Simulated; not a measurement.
Crystal: SnPt.

```
Pt Sn
1.0
     4.10140    0.00000    0.00000
    -2.05070    3.55192    0.00000
     0.00000    0.00000    5.44050
Pt Sn
2 2
Direct
  0.00000 0.00000 0.50000
  0.00000 0.00000 0.00000
  0.66667 0.33333 0.75000
  0.33333 0.66667 0.25000
```

| Quantity | Value |
| --- | --- |
| Program | unnamed code |
| Task | relaxation of cell and atoms |
| Functional | r2SCAN |
| Potentials or basis | built-in PAW |
| Cutoff | 500 eV (not typed: the program's choice for these potentials) |
| k mesh | 8 × 8 × 5 |
| Occupations | fermi-dirac, width 0.05 eV |
| Spin | no spin polarisation |

At the start: volume 19.81 Å³/atom.

Task: How do energy, volume and symmetry change on relaxing?

Result: It ends after 4 steps and the volume is 20.29 Å³/atom (+2.4 %); space group P6_3/mmc (No. 194, to 0.05 Å).

The path:
| step | energy change (eV) | largest force (eV/Å) | volume (Å³) |
| --- | --- | --- | --- |
| 1 | 0.0000 | 0.0000 | 79.26 |
| 2 | -0.0207 | 0.0000 | 81.34 |
| 3 | -0.0209 | 0.0000 | 81.17 |
| 4 | -0.0213 | 0.0000 | 81.17 |

Final structure:
```
Pt Sn
1.0
     4.13743    0.00000    0.00000
    -2.06872    3.58312    0.00000
     0.00000    0.00000    5.47491
Pt Sn
2 2
Direct
  0.00000 0.00000 0.50000
  0.00000 0.00000 0.00000
  0.66667 0.33333 0.75000
  0.33333 0.66667 0.25000
```

Caveat: the plane-wave basis is chosen anew once the cell has moved, so the energies of steps on either side of that aren't comparable; the PAW data sets come from PBE, with cores solved anew for the run's functional, which leaves a small shift of forces and pressure.

Timing: the r2SCAN cell relaxation behind this (4 atoms in its input) took 34 s on 2 threads of Arm Neoverse V2, with a peak memory of 0.6 GiB. The command was `dft run input.yaml --threads 2 --pin off --max-ram 5632MiB --backend cpu --events-out ev --progress --plain --runs-dir out`. The host was shared, and the program was a development build.
